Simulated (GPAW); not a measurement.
# HgS (F-43m) in GPAW: convergence with bands over the usual count

Aim: find how far bands over the usual count must go before the results for HgS settle, at PBE. This setting moves, with any that are tied to it; all else stays.

Program: GPAW 26.7.0. These are calculated values, not measurements. Logs are shortened: lines on timing, memory, paths and dates and some standing lists are left out, and cuts for length are marked. The log counts tension as positive stress, the text compression.

### 1 The structure

Symmetry: F-43m, No. 216, cubic system. Conventional cell: a = 5.852 Å, b = 5.852 Å, c = 5.852 Å, α = 90.00°, β = 90.00°, γ = 90.00°. Around Hg (site symmetry -43m) lie 4 S at 2.53 Å. S (site symmetry -43m) is surrounded by 4 Hg at 2.53 Å.

Measurements of this composition are mostly on another form, of space group No. 152.

### 2 With bands over the usual count 0.72

The input, run.py:

```python
from ase.dft.bandgap import bandgap
from ase.io import read, write
from ase.units import GPa
from gpaw import GPAW, PW

atoms = read('HgS.xyz')

calc = GPAW(mode=PW(600),
            xc='PBE',
            kpts={'size': (8, 8, 8), 'gamma': True},
            occupations={'name': 'fermi-dirac', 'width': 0.05},
            nbands=13,
            convergence={'density': 1e-05, 'energy': 1e-05},
            maxiter=100,
            txt='gpaw.txt')
atoms.calc = calc
energy = atoms.get_potential_energy()
forces = atoms.get_forces()
stress = atoms.get_stress()
calc.write('gs.gpw')
write('result.traj', atoms)
print(f'Energy: {energy:.6f} eV')
print('Forces (eV/A):')
print(forces.round(4))
print('Stress (GPa):', (stress / GPa).round(3))
print('Fermi level:', round(calc.get_fermi_level(), 4), 'eV')
print(f'Gap: {bandgap(calc)[0]:.4f} eV, direct: {bandgap(calc, direct=True)[0]:.4f} eV')
```

The input, HgS.xyz:

```xyz
2
Lattice="0.0000000000 2.9258500000 2.9258500000 2.9258500000 0.0000000000 2.9258500000 2.9258500000 2.9258500000 0.0000000000" Properties=species:S:1:pos:R:3 pbc="T T T"
Hg     0.0000000000      0.0000000000      0.0000000000
S      4.3887750000      4.3887750000      4.3887750000
```

Potentials or basis: GPAW PAW data sets (gpaw-data 1.2.1), pw.

Run with:

```sh
> OMP_NUM_THREADS=1 python run.py
```

gpaw.txt:

```text
__  _  _
 | _ |_)|_||  |
 |__||  | ||/\| - 26.7.0

Input parameters:
  mode=PW(ecut=600.0),
  convergence={'density': 1e-05, 'energy': 1e-05},
  kpts=MonkhorstPack(size=(8, 8, 8), gamma=True),
  maxiter=100,
  nbands=13,
  occupations=Occupations(name='fermi-dirac', width=0.05),
  xc=XC(name='PBE')

Diagonalizing LCAO Hamiltonian
Converting LCAO to pw mode

                     S

       Hg

Atoms  # Å, Bohr magnetons
|   | symbol |        x |        y |        z |    initial magnetic moments |
|---|--------|----------|----------|----------|-----------------------------|
| 0 |     Hg | 0.000000 | 0.000000 | 0.000000 | ( 0.0000,  0.0000,  0.0000) |
| 1 |      S | 4.388775 | 4.388775 | 4.388775 | ( 0.0000,  0.0000,  0.0000) |

Unit cell  # Å
| periodic |        x |        y |        z |  lengths |    angles |
|----------|----------|----------|----------|----------|-----------|
|      yes | 0.000000 | 2.925850 | 2.925850 | 4.137777 | 60.000000 |
|      yes | 2.925850 | 0.000000 | 2.925850 | 4.137777 | 60.000000 |
|      yes | 2.925850 | 2.925850 | 0.000000 | 4.137777 | 60.000000 |

Number of symmetries: 24
Symmetry operations  # r_c * U_cc + t_c -> r_c
|    | kind |            matrix            |
|----|------|------------------------------|
|  0 |  E   |  1, 0, 0,  0, 1, 0,  0, 0, 1 |
|  1 |  σ   |  1, 0, 0,  0, 0, 1,  0, 1, 0 |
|  2 |  σ   |  1, 0,-1,  0, 1,-1,  0, 0,-1 |
|  3 |  C3  |  1, 0,-1,  0, 0,-1,  0, 1,-1 |
|  4 |  C3  |  1,-1, 0,  0,-1, 1,  0,-1, 0 |
|  5 |  σ   |  1,-1, 0,  0,-1, 0,  0,-1, 1 |
|  6 |  σ   |  0, 1, 0,  1, 0, 0,  0, 0, 1 |
|  7 |  C3  |  0, 1, 0,  0, 0, 1,  1, 0, 0 |
|  8 |  C2  |  0, 1,-1,  1, 0,-1,  0, 0,-1 |
|  9 |  S4  |  0, 1,-1,  0, 0,-1,  1, 0,-1 |
| 10 |  C3  |  0, 0, 1,  1, 0, 0,  0, 1, 0 |
| 11 |  σ   |  0, 0, 1,  0, 1, 0,  1, 0, 0 |
| 12 |  S4  |  0, 0,-1,  1, 0,-1,  0, 1,-1 |
| 13 |  C3  |  0, 0,-1,  0, 1,-1,  1, 0,-1 |
| 14 |  S4  |  0,-1, 1,  1,-1, 0,  0,-1, 0 |
| 15 |  C2  |  0,-1, 1,  0,-1, 0,  1,-1, 0 |
| 16 |  C3  |  0,-1, 0,  1,-1, 0,  0,-1, 1 |
| 17 |  S4  |  0,-1, 0,  0,-1, 1,  1,-1, 0 |
| 18 |  S4  | -1, 1, 0, -1, 0, 1, -1, 0, 0 |
| 19 |  C3  | -1, 1, 0, -1, 0, 0, -1, 0, 1 |
| 20 |  C3  | -1, 0, 1, -1, 1, 0, -1, 0, 0 |
| 21 |  S4  | -1, 0, 1, -1, 0, 0, -1, 1, 0 |
| 22 |  σ   | -1, 0, 0, -1, 1, 0, -1, 0, 1 |
| 23 |  C2  | -1, 0, 0, -1, 0, 1, -1, 1, 0 |

BZ-sampling:
  Number of BZ points: 512
  Number of IBZ points: 29

  Monkhorst-Pack size: [8, 8, 8]
  Monkhorst-Pack shift: [0.0625, 0.0625, 0.0625]

K-points  # in reciprocal-cell coordinates
|     |                                coordinates |     weight |
|-----|--------------------------------------------|------------|
|   0 | (  0.00000000,   0.00000000,   0.00000000) | 0.00195312 |
|   1 | (  0.12500000,   0.12500000,   0.00000000) | 0.01171875 |
|   2 | (  0.12500000,   0.12500000,   0.12500000) | 0.01562500 |
|   3 | (  0.25000000,   0.12500000,   0.12500000) | 0.02343750 |
|   4 | (  0.25000000,   0.25000000,   0.00000000) | 0.01171875 |
|   5 | (  0.25000000,   0.25000000,   0.12500000) | 0.04687500 |
|   6 | (  0.25000000,   0.25000000,   0.25000000) | 0.01562500 |
|   7 | (  0.37500000,   0.25000000,  -0.37500000) | 0.04687500 |
|   8 | (  0.37500000,   0.25000000,   0.12500000) | 0.04687500 |
|   9 | (  0.37500000,   0.25000000,   0.25000000) | 0.04687500 |
| ... |                                            |            |
|  28 | (  0.50000000,   0.50000000,   0.50000000) | 0.00781250 |

Plane wave coefficients: 1700
Cutoff: 600.0 eV

Spin-components: 1 (collinear spins)
Bands:           13
Projectors:      11
Spin-degeneracy: 2
Datatype:        complex128

Parallelization:
  kpt:    1
  domain: 1
  band:   1

Density:
  Valence electrons: 24.0
  Components: 1
  Grid points: [24 24 24]
  Charge: 0.0  # |e|

Potential:
  Grid points: [24 24 24]

species:
  Hg:
    name:    Mercury
    Z:       80.0
    valence: 18
    core:    62
    charge:  0.0  # [|e|]
    compensation charges:
      type: gauss
      rc: 0.41  # [Å]
      lmax: 2
    cutoffs:
      filter: 2.17  # [Å]
      core: 2.06  # [Å]
    projectors
    | kind |    occ | energy [eV] | rcut [Å] |
    |------|--------|-------------|----------|
    |   6s |  2.000 |      -6.783 |    1.307 |
    |   5p |  6.000 |     -66.572 |    1.291 |
    |   6p |  0.000 |      -1.056 |    1.291 |
    |   5d | 10.000 |      -9.891 |    1.302 |
    |    s |        |      20.429 |    1.307 |
    |    d |        |      17.320 |    1.302 |

    Using partial waves for Hg as LCAO basis

  S:
    name:    Sulfur
    Z:       16.0
    valence: 6
    core:    10
    charge:  0.0  # [|e|]
    compensation charges:
      type: gauss
      rc: 0.24  # [Å]
      lmax: 2
    cutoffs:
      filter: 1.77  # [Å]
      core: 1.66  # [Å]
    projectors
    | kind |    occ | energy [eV] | rcut [Å] |
    |------|--------|-------------|----------|
    |   3s |  2.000 |     -17.254 |    0.974 |
    |   3p |  4.000 |      -7.008 |    0.979 |
    |    s |        |       9.957 |    0.974 |
    |    p |        |      20.203 |    0.979 |
    |    d |        |       0.000 |    0.900 |

    Using partial waves for S as LCAO basis

Reference energy: -544013.398625  # eV

eigensolver:
  PPCG
  Converge bands: occupied
  niter=2

density mixing:
  MSR1-Mixer
  Pratt-step length: 0.05
  Maximum mixing coefficient: 0.75
  Old densities: 10
  SVD Regularization: 0.005
  Good broyden scale: 1.0
  Trust region scale: 1.0
  Backstep threshold: 4.0
  History deletion threshold: 6.0
  Fourier metric: weight=20.0, sigma=0.015

occupation numbers:
  Fermi-Dirac:
    width: 0.0500  # eV

poisson solver:
  ecut: 4800.0  # eV

xc functional:
  name: PBE with 2 nearest neighbor stencil

convergence criteria:
- Maximum integral of absolute [dens]ity change: 1e-05 electrons / valence electron
- Maximum [total energy] change in last 3 cyles: 1e-05 eV / valence electron
- Maximum integral of absolute [eigenst]ate change: 4e-08 eV^2 / valence electron
maximum number of iterations: 100

SCF iterations
|iter     | |      energy | eigst |  dens |
|---------|-|-------------|-------|-------|
|iter:   1| |   -5.621662 | -0.00 |       |
|iter:   2| |   -5.545041 | -1.51 | -1.29 |
|iter:   3| |   -5.294833 | -0.97 | -1.34 |
|iter:   4| |   -5.304078 | -2.25 | -1.82 |
|iter:   5| |   -5.311311 | -3.00 | -2.20 |
|iter:   6| |   -5.312811 | -3.74 | -2.77 |
|iter:   7| |   -5.312932 | -4.56 | -3.62 |
|iter:   8| |   -5.312937c| -5.49 | -3.92 |
|iter:   9| |   -5.312937c| -6.46 | -4.78 |
|iter:  10| |   -5.312937c| -7.25 | -5.17c|
|iter:  11| |   -5.312937c| -7.64c| -5.64c|

Converged in 11 steps
Energy contributions relative to reference atoms: (reference = -544013.398625)

Energy contributions:
  Kinetic:          33.625485
  Coulomb:         -28.033242
  Zero:             -2.111761
  External:          0.000000
  Xc:               -8.793110
  Entropy:          -0.000617
  Spinorbit:         0.000000
  ----------------------------
  Free energy:      -5.313246
  Extrapolated:     -5.312937

dipole moment: (-17.277459, -17.277459, -17.277459)  # |e|*Ang

Fermi level: 4.466
Eigenvalues  # (at kpt = [0.000, 0.000, 0.000])
| band index |      eig [eV] | occ [0-2] |
|------------|---------------|-----------|
|          0 |       -58.388 |     2.000 |
|        ... |               |           |
|          5 |        -2.788 |     2.000 |
|          6 |        -2.788 |     2.000 |
|          7 |        -1.907 |     2.000 |
|          8 |        -1.907 |     2.000 |
|          9 |         4.061 |     1.999 |
|         10 |         4.408 |     1.517 |
|         11 |         4.408 |     1.517 |
|         12 |         4.408 |     1.517 |

No gap
No difference between direct/indirect transitions

Forces  # eV/Ang
|        x |        y |       z |
|----------|----------|---------|
| -0.00000 |  0.00000 | 0.00000 |  # Hg   0
|  0.00000 | -0.00000 | 0.00000 |  # S    1

Stress tensor  # eV/Ang^3
|         x |         y |         z |
|-----------|-----------|-----------|
| -0.029917 | -0.000000 |  0.000000 |
| -0.000000 | -0.029917 |  0.000000 |
|  0.000000 |  0.000000 | -0.029917 |

# Writing to gs.gpw (mode='')
```

stdout:

```text
Energy: -5.312937 eV
Forces (eV/A):
[[-0.  0.  0.]
 [ 0. -0.  0.]]
Stress (GPa): [-4.793 -4.793 -4.793  0.     0.    -0.   ]
Fermi level: 4.4657 eV
Gap: 0.0000 eV, direct: 0.0000 eV
```

Wall time 15 s (1 thread of Arm Neoverse V1, shared host); peak memory 0.16 GiB.

What came out:

```
Free energy            : -5.3132 eV
Pressure               : 4.8 GPa
Band gap on the k mesh : none (metal or under the smearing width)
```

### 3 With bands over the usual count 0.8

Changes to run.py since step 2:

```diff
@@ -11,3 +11,3 @@
             occupations={'name': 'fermi-dirac', 'width': 0.05},
-            nbands=13,
+            nbands=14,
             convergence={'density': 1e-05, 'energy': 1e-05},
```

HgS.xyz is that of step 2.

Potentials or basis: GPAW PAW data sets (gpaw-data 1.2.1), pw.

Run with:

```sh
> OMP_NUM_THREADS=1 python run.py
```

Run time: 16 s. Hardware: 1 thread of Arm Neoverse V1, shared host; peak memory 0.16 GiB.

Results (log left out):

```yaml
Free_energy: -5.3132 eV
Pressure: 4.8 GPa
Band_gap_on_the_k_mesh: none (metal or under the smearing width)
```

### 4 With bands over the usual count 0.9

Changes to run.py since step 3:

```diff
@@ -11,3 +11,3 @@
             occupations={'name': 'fermi-dirac', 'width': 0.05},
-            nbands=14,
+            nbands=16,
             convergence={'density': 1e-05, 'energy': 1e-05},
```

HgS.xyz is that of step 3.

Run with:

```sh
> OMP_NUM_THREADS=1 python run.py
```

It took 17 s on 1 thread of Arm Neoverse V1, shared host; peak memory 0.16 GiB.

The run converged. Its results:

```yaml
Free_energy: -5.3132 eV
Pressure: 4.8 GPa
Band_gap_on_the_k_mesh: none (metal or under the smearing width)
```

### 5 With bands over the usual count 1

Changes to run.py since step 4:

```diff
@@ -11,3 +11,3 @@
             occupations={'name': 'fermi-dirac', 'width': 0.05},
-            nbands=16,
+            nbands=18,
             convergence={'density': 1e-05, 'energy': 1e-05},
```

HgS.xyz is that of step 4.

Run with:

```sh
> OMP_NUM_THREADS=1 python run.py
```

It took 19 s on 1 thread of Arm Neoverse V1, shared host; peak memory 0.16 GiB.

The run converged. Its results:

```yaml
Free_energy: -5.3132 eV
Pressure: 4.8 GPa
Band_gap_on_the_k_mesh: none (metal or under the smearing width)
```

### 6 With bands over the usual count 1.3

Changes to run.py since step 5:

```diff
@@ -11,3 +11,3 @@
             occupations={'name': 'fermi-dirac', 'width': 0.05},
-            nbands=18,
+            nbands=23,
             convergence={'density': 1e-05, 'energy': 1e-05},
```

HgS.xyz is that of step 5.

Potentials or basis: GPAW PAW data sets (gpaw-data 1.2.1), pw.

Run with:

```sh
> OMP_NUM_THREADS=1 python run.py
```

Run time: 24 s. Hardware: 1 thread of Arm Neoverse V1, shared host; peak memory 0.16 GiB.

It converged, with:

* Free energy: -5.3132 eV
* Pressure: 4.8 GPa
* Band gap on the k mesh: none (metal or under the smearing width)

### 7 With bands over the usual count 1.7

Changes to run.py since step 6:

```diff
@@ -11,3 +11,3 @@
             occupations={'name': 'fermi-dirac', 'width': 0.05},
-            nbands=23,
+            nbands=30,
             convergence={'density': 1e-05, 'energy': 1e-05},
```

HgS.xyz is that of step 6.

Run with:

```sh
> OMP_NUM_THREADS=1 python run.py
```

Run time: 28 s. Hardware: 1 thread of Arm Neoverse V1, shared host; peak memory 0.17 GiB.

It converged, with:

| Item | Value |
| --- | --- |
| Free energy | -5.3132 eV |
| Pressure | 4.8 GPa |
| Band gap on the k mesh | none (metal or under the smearing width) |

### 8 With bands over the usual count 2.5

Changes to run.py since step 7:

```diff
@@ -11,3 +11,3 @@
             occupations={'name': 'fermi-dirac', 'width': 0.05},
-            nbands=30,
+            nbands=44,
             convergence={'density': 1e-05, 'energy': 1e-05},
```

HgS.xyz is that of step 7.

Run with:

```sh
> OMP_NUM_THREADS=1 python run.py
```

Run time: 46 s. Hardware: 1 thread of Arm Neoverse V1, shared host; peak memory 0.18 GiB.

Results (log left out):

* Free energy: -5.3132 eV
* Pressure: 4.8 GPa
* Band gap on the k mesh: none (metal or under the smearing width)

### 9 Summary

```csv
bands over the usual count,"energy less the tightest run, at zero smearing (meV/atom)",SCF cycles,CPU time (s),peak memory (GiB)
0.72,0.00,11,15,0.16
0.8,0.00,10,16,0.16
0.9,0.00,10,17,0.16
1,0.00,10,19,0.16
1.3,0.00,10,24,0.16
1.7,0.00,9,28,0.17
2.5,0.00,10,46,0.18
```

Against the tightest run, the energy stays within 1 meV/atom from 0.72 on. The tightest run that finished is the yardstick and may itself not be fully converged.
